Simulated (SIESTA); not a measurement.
## Ge under changes of volume

One of the cells (39.048 Å³/atom); the others are scaled copies at fixed shape and fractional positions:

```
CELL_PARAMETERS angstrom
4.05040 0.00000 0.00000
-2.02520 3.50775 0.00000
0.00000 0.00000 10.99336
ATOMIC_POSITIONS crystal
Ge 0.66667 0.33333 0.41485
Ge 0.33333 0.66667 0.91485
Ge 0.00000 0.00000 0.47745
Ge 0.00000 0.00000 0.97745
```

This isn't the form of Ge at room conditions, which is diamond.

* Program: SIESTA 5.4.2
* Functional: LDA
* Potentials or basis: PseudoDojo 0.4 standard (LDA files)
* Basis: DZP (energy shift 0.003 Ry; two zetas on semicore shells)
* Grid cutoff: 800 Ry
* Energy shift: 0.003 Ry
* k mesh: 8 × 8 × 3
* Occupations: fermi-dirac, width 0.05 eV
* Spin: no spin polarisation

```tsv
volume (Å³/atom)	energy over the lowest point (meV/atom)	pressure (GPa)	gap on the mesh (eV)	largest force (eV/Å)
36.705	0.00	-0.4	0.72	0.043
37.486	3.62	-1.1	0.71	0.014
38.267	10.21	-1.6	0.62	0.065
39.048	19.43	-2.1	0.50	0.111
39.829	30.97	-2.6	0.39	0.155
40.610	44.52	-2.9	0.29	0.195
41.391	?	?	?	?
```

Question: What does the run at 41.391 Å³/atom give?

Answer: Energy over the lowest point 59.83 meV/atom; pressure -3.3 GPa; gap on the mesh 0.20 eV; largest force 0.237 eV/Å.

Worked out: A Birch-Murnaghan fit of order 3 (a polynomial in V^(-2/3)) to the other rows has its minimum at 36.26 Å³/atom, just outside them, with B0 = V·E''(V) = 35 GPa and B' = 4.9 at fixed shape and positions, which overstates the stiffness. It gives 59.86 meV/atom at 41.391 Å³/atom, against the run's 59.83, and -dE/dV = -3.3 GPa, against -3.3. A parabola through the other rows of the gap, of slope -8.15 eV per unit of ln V there, extrapolates to 0.13 eV, against the run's 0.20.

Energies are extrapolated to zero smearing.

Caveats: an odd mesh through Γ misses points on the zone boundary, where band edges often lie; the basis of atomic orbitals isn't converged, which shifts pressures, moduli and gaps. Spin-orbit coupling on Ge is left out.

Timing: 7 timed runs behind this (LDA single point; inputs of 4 atoms) took 60 to 69 s of wall time each (median 65 s), on one thread of Arm Neoverse V2. Launch command of the longest: `siesta Ge.fdf > Ge.out 2>&1`. The hosts were shared with other jobs, which can slow a run.
